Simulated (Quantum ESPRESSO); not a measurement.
**FeO2: equation of state with PBEsol**

FeO2:

```xyz
3
Lattice="1.4959 0.8636 4.9211 -1.4959 0.8636 4.9211 0.0000 -1.7273 4.9211" Properties=species:S:1:pos:R:3 pbc="T T T"
Fe    0.0000    0.0000    7.3817
O     0.0000    0.0000    3.4264
O     0.0000    0.0000   11.3371
```

The cell comes from a database or a generator and needn't be the stable form of this composition.

```
Program             : Quantum ESPRESSO 7.5
Task                : equation of state
Functional          : PBEsol
Potentials or basis : GBRV 1.5 PBEsol
Cutoff              : 762 eV
Density cutoff      : 6095 eV
k mesh              : 10 × 10 × 10
Occupations         : fermi-dirac, width 0.05 eV
Spin                : collinear spin, ferromagnetic start
Starting moments    : [3.0, 0.0, 0.0] μB
Mixing beta         : 0.3
Most SCF iterations : 120
SCF threshold       : 6e-10 Ry
```

* Equilibrium volume: outside the volumes run

Energy against volume, from the lowest point:
| volume (Å³/atom) | energy (meV/atom) |
| --- | --- |
| 11.952 | 0.00 |
| 12.206 | 30.36 |
| 12.461 | 64.29 |
| 12.715 | 101.41 |
| 12.969 | 140.96 |
| 13.224 | 182.69 |
| 13.478 | 226.47 |

All runs of the series together: 28 min on 2 threads of AMD EPYC 7R43 64-Core Processor (Zen 3), with other jobs on the host.
